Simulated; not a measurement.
The following input was run with an electronic-structure code.

```yaml
crystal:
  lattice:
    - [3.6253786346, 0.0, 0.0]
    - [0.0, 3.6253786346, 0.0]
    - [0.0, 0.0, 3.6253786346]
  atoms:
    - { symbol: Sc, position: [0.5, 0.5, 0.5] }
    - { symbol: Cd, position: [0.0, 0.0, 0.0] }
basis:
  ecutwfc: 420
kpoints:
  mp_grid: { grid: [12, 12, 12] }
hamiltonian:
  xc: pbe
scf:
  occupations: { method: gaussian, width: 0.1 }
output:
  forces: true
  stress: true
  eigenvalues: true
```

Run as
```bash
dft run input.yaml --threads 1 --pin off --max-ram 1331MiB --backend cpu --events-out ev --progress --plain --runs-dir out
```

Method: DFT PBE, scalar-relativistic, plane waves, PAW.

From the run's log, abridged (iterations and final results):

```
SCF iter   1: F=—  HF=-10390.821202 eV  |F-HF|=—  |Δ(HF+E_count)|=         —  Δρ=1.69e-3  dr2=1.28e-3  ethr=1.77e-3  ⟨swp⟩=3.6  Hψ=6336  notcnv=0
SCF iter   2: F=—  HF=-10390.821546 eV  |F-HF|=—  |Δ(HF+E_count)|=   3.43e-4  Δρ=9.70e-4  dr2=3.57e-4  ethr=4.11e-6  ⟨swp⟩=2.0  Hψ=2589  notcnv=0
SCF iter   3: F=—  HF=-10390.821572 eV  |F-HF|=—  |Δ(HF+E_count)|=   2.61e-5  Δρ=2.41e-4  dr2=2.39e-5  ethr=1.15e-6  ⟨swp⟩=1.7  Hψ=1803  notcnv=0
SCF iter   4: F=—  HF=-10390.821626 eV  |F-HF|=—  |Δ(HF+E_count)|=   5.49e-5  Δρ=6.59e-5  dr2=2.09e-6  ethr=7.72e-8  ⟨swp⟩=2.2  Hψ=2141  notcnv=0
SCF iter   5: F=—  HF=-10390.821627 eV  |F-HF|=—  |Δ(HF+E_count)|=   4.77e-7  Δρ=2.38e-5  dr2=2.04e-7  ethr=6.74e-9  ⟨swp⟩=2.5  Hψ=2716  notcnv=0
SCF iter   6: F=-10390.821627 eV  HF=-10390.821627 eV  |F-HF|=3.45e-9  |Δ(HF+E_count)|=   4.49e-8  Δρ=6.59e-6  dr2=1.50e-8  ethr=3.23e-10  ⟨swp⟩=4.9  Hψ=6197  notcnv=0
SCF 1 converged in 6 iterations: F = -10390.821627 eV  dr2 = 1.50e-8
SCF converged after 6 iterations
Free energy (F): -10390.821627 eV
Harris-Foulkes:  -10390.821627 eV  (|F-HF|=3.45e-9)
Internal energy: -10390.810594 eV  (E = F + TS)
E sigma→0 (E₀):  -10390.816111 eV
Entropy (-TS):   -0.011032 eV (-5.516 meV/atom)
Fermi energy:    11.335453 eV
--- Per-component energies (eV) ---
  E_band       = -603.977298
  E_kinetic    = 763.126202
  E_local      = -4149.594616  (includes V_loc(G=0)·N_el)
  E_nonlocal   = 113.261151
  E_hartree    = 1835.908027
  E_xc         = -281.290756
  E_vxc        = -351.095359  (∫ρ·V_xc dr)
  E_paw        = -5035.778695  (= ΣΔE_a)
  E_vpaw       = -651.490404  (= ΣTr[D̂ρ^β])
  E_aug_tail   = 0.000021  (compensation charges beyond the density's cutoff)
  E_ewald      = -3636.441930
  E_smearing   = -0.011032  (= −TS)
--- Forces (eV/Å), atoms counted from 1 ---
  atom   1  Sc     0.00000000     0.00000000     0.00000000
  atom   2  Cd     0.00000000     0.00000000     0.00000000
--- Stress (GPa, compression-positive) ---
       -3.972711       0.000000       0.000000
        0.000000      -3.972711       0.000000
        0.000000       0.000000      -3.972711
  P = ⅓ Tr σ = -3.9727 GPa (-39.727 kbar)
--- Band table (eV; the first three rows and the last of 84) ---
  k-point 0: bands = ["-91.1849", "-52.2197", "-52.2197", "-52.2197", "-38.9003", "-17.4666", "-17.4666", "-17.4666", "2.6991", "2.6991", "3.0418", "3.0418", "3.0418", "4.3919", "11.4803", "11.4803", "13.4857", "13.4857", "13.4857", "15.9601"]
  k-point 1: bands = ["-91.1849", "-52.2198", "-52.2197", "-52.2197", "-38.9000", "-17.4717", "-17.4663", "-17.4663", "2.7037", "2.7197", "3.0348", "3.0348", "3.0437", "4.4817", "11.4426", "11.4838", "13.3421", "13.3421", "13.4819", "15.4800"]
  k-point 2: bands = ["-91.1849", "-52.2203", "-52.2196", "-52.2196", "-38.8991", "-17.4855", "-17.4653", "-17.4653", "2.7162", "2.7747", "3.0158", "3.0158", "3.0490", "4.7520", "11.2410", "11.4935", "13.0304", "13.0304", "13.4714", "14.6333"]
  k-point 83: bands = ["-91.1847", "-52.2216", "-52.2216", "-52.2216", "-38.8855", "-17.5247", "-17.5247", "-17.5247", "2.7681", "2.7681", "2.7681", "3.2803", "3.2803", "10.0151", "10.0151", "10.0151", "12.2604", "14.0349", "14.0349", "15.4528"]
```

The calculation finished and met its thresholds.

Run time: the PBE single point behind this (2 atoms in its input) took 8 s of wall time on one thread (processor not recorded). The program was a development build.
